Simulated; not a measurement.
Wanted: the native input for a run.

```
Task                                : band structure
Functional                          : PBEsol
Potentials or basis                 : built-in PAW
Cutoff                              : 420 eV (not typed: the program's choice for these potentials)
k mesh                              : 7 × 7 × 6
Occupations                         : fermi-dirac, width 0.05 eV
Spin                                : no spin polarisation
Path                                : [["X", "G", "Y"], ["L", "G", "Z"], ["N", "G", "M"], ["R", "G"]]
Points for each segment of the path : 10
```

The system is Ga2O3.

```
CELL_PARAMETERS angstrom
2.58793 1.46547 4.36517
-2.35919 1.54186 4.21337
0.18053 -3.38036 4.40910
ATOMIC_POSITIONS crystal
Ga 0.32497 0.37031 0.35198
Ga 0.14725 0.14440 0.13974
Ga 0.64084 0.65814 0.63337
Ga 0.84656 0.85934 0.85638
O 0.55723 0.95958 0.24782
O 0.24925 0.55421 0.94763
O 0.95847 0.24755 0.54997
O 0.44957 0.04090 0.75391
O 0.74629 0.43623 0.08054
O 0.07956 0.72935 0.43867
```

The cell isn't the ideal one: all atoms moved at random, sigma 0.05 Å a component, cell strained at random, sigma 0.1.

One way to write it, as run:

input.yaml

```yaml
crystal:
  lattice:
    - [2.58793443, 1.46547069, 4.365175]
    - [-2.35918559, 1.54185987, 4.21336773]
    - [0.1805294, -3.3803639, 4.40909768]
  atoms:
    - { symbol: Ga, position: [0.32497161, 0.37031145, 0.35198282] }
    - { symbol: Ga, position: [0.14725398, 0.14440322, 0.1397379] }
    - { symbol: Ga, position: [0.64084405, 0.65813649, 0.6333663] }
    - { symbol: Ga, position: [0.84656126, 0.8593385, 0.85637709] }
    - { symbol: O, position: [0.55723111, 0.95958374, 0.24781688] }
    - { symbol: O, position: [0.24925324, 0.55421211, 0.94762607] }
    - { symbol: O, position: [0.95847097, 0.24754537, 0.54997002] }
    - { symbol: O, position: [0.44956687, 0.04089686, 0.75390591] }
    - { symbol: O, position: [0.74628567, 0.43622555, 0.08054474] }
    - { symbol: O, position: [0.07956124, 0.72934671, 0.43867228] }
hamiltonian:
  xc: pbesol
  pseudopotentials: { kind: paw }
kpoints:
  mp_grid: { grid: [7, 7, 6] }
  band_path:
    path:
      - [[0.0, 0.0, -0.5], [0.0, 0.0, 0.0], [0.5, 0.5, 0.5]]
      - [[0.5, 0.5, 0.0], [0.0, 0.0, 0.0], [0.0, -0.5, 0.0]]
      - [[0.0, -0.5, -0.5], [0.0, 0.0, 0.0], [0.5, 0.0, 0.5]]
      - [[0.5, 0.0, 0.0], [0.0, 0.0, 0.0]]
    npoints: 10
scf:
  occupations: { method: fermi_dirac, width: 0.05 }
  n_extra_bands: 25
output:
  forces: true
  stress: true
  eigenvalues: true
  fatbands: false
```

Potentials or basis: built-in PAW.

Command:

```bash
$ dft run input.yaml --threads 4 --pin off --max-ram 11264MiB --backend cpu --events-out ev --progress --plain --runs-dir out
```

It gave:

```yaml
Pressure: -7.4 GPa
Largest_force: 4.795 eV/Å
Band_gap_on_the_k_mesh: 1.38 eV, indirect (least direct gap 1.44 eV)
Band_gap_along_the_path: 1.41 eV, indirect (least direct gap 1.43 eV)
```

Caveat: the pressure holds a Pulay correction of +0.8 GPa for the finite cutoff; the PAW data sets come from PBE, with cores solved anew for the run's functional, which leaves a small shift of forces and pressure; forces of over 1 eV/Å show positions far from the minimum, so gaps and moduli don't describe the material at rest.

It took 52 s on 4 threads of Arm Neoverse V1 (shared host), peak memory 1 GiB.
